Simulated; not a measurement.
Set up this calculation, as the native input.

```
Task                                : band structure
Functional                          : r2SCAN
Potentials or basis                 : built-in PAW
Cutoff                              : 500 eV (not typed: the program's choice for these potentials)
k mesh                              : 10 × 10 × 5
Occupations                         : fermi-dirac, width 0.05 eV
Spin                                : no spin polarisation
Path                                : [["G", "Y", "F", "L", "I"], ["I1", "Z", "F1"], ["Y", "X1"], ["X", "G", "N"], ["M", "G"]]
Points for each segment of the path : 14
```

The system is CuO (Tenorite).

```
CELL_PARAMETERS angstrom
2.34185 -1.71130 0.00000
2.34185 1.71130 0.00000
-0.85003 0.00000 5.05787
ATOMIC_POSITIONS crystal
Cu 0.50000 0.00000 0.50000
Cu 0.00000 0.50000 0.00000
O 0.41840 0.58160 0.75000
O 0.58160 0.41840 0.25000
```

One way to write it, as run:

input.yaml

```yaml
crystal:
  lattice:
    - [2.34185, -1.7113, 0.0]
    - [2.34185, 1.7113, 0.0]
    - [-0.8500274268, 0.0, 5.0578693947]
  atoms:
    - { symbol: Cu, position: [0.5, 0.0, 0.5] }
    - { symbol: Cu, position: [0.0, 0.5, 0.0] }
    - { symbol: O, position: [0.4184, 0.5816, 0.75] }
    - { symbol: O, position: [0.5816, 0.4184, 0.25] }
hamiltonian:
  xc: r2scan
  pseudopotentials: { kind: paw }
kpoints:
  mp_grid: { grid: [10, 10, 5] }
  band_path:
    path:
      - [[0.0, 0.0, 0.0], [-0.5, -0.5, 0.0], [-0.5247847702, -0.5247847702, 0.3275098836], [-0.5, -0.5, 0.5], [-0.6335075857, -0.3664924143, 0.5]]
      - [[-0.3664924143, 0.3664924143, 0.5], [0.0, 0.0, 0.5], [-0.4752152298, -0.4752152298, 0.6724901164]]
      - [[-0.5, -0.5, 0.0], [-0.612731633, -0.387268367, 0.0]]
      - [[-0.387268367, 0.387268367, 0.0], [0.0, 0.0, 0.0], [-0.5, 0.0, 0.0]]
      - [[-0.5, 0.0, 0.5], [0.0, 0.0, 0.0]]
    npoints: 14
scf:
  occupations: { method: fermi_dirac, width: 0.05 }
  n_extra_bands: 10
output:
  forces: true
  stress: true
  eigenvalues: true
  fatbands: false
```

Potentials or basis: built-in PAW.

Run with:

```bash
$ dft run input.yaml --threads 2 --pin off --max-ram 5120MiB --backend cpu --events-out ev --progress --plain --runs-dir out
```

Results of the run:

```json
{"Pressure": "-1.3 GPa", "Largest force": "0.285 eV/Å", "Band gap on the k mesh": "none (metal or under the smearing width)"}
```

Caveat: the run has no spin polarisation; semilocal functionals often make such compounds metallic where correlation or magnetic order opens a gap, which also shifts bond lengths; the PAW data sets come from PBE, with cores solved anew for the run's functional, which leaves a small shift of forces and pressure.

Run time: 5.2 s on 2 threads of AMD EPYC 9R45 96-Core Processor (Zen 5) (shared host), peak memory 0.63 GiB.
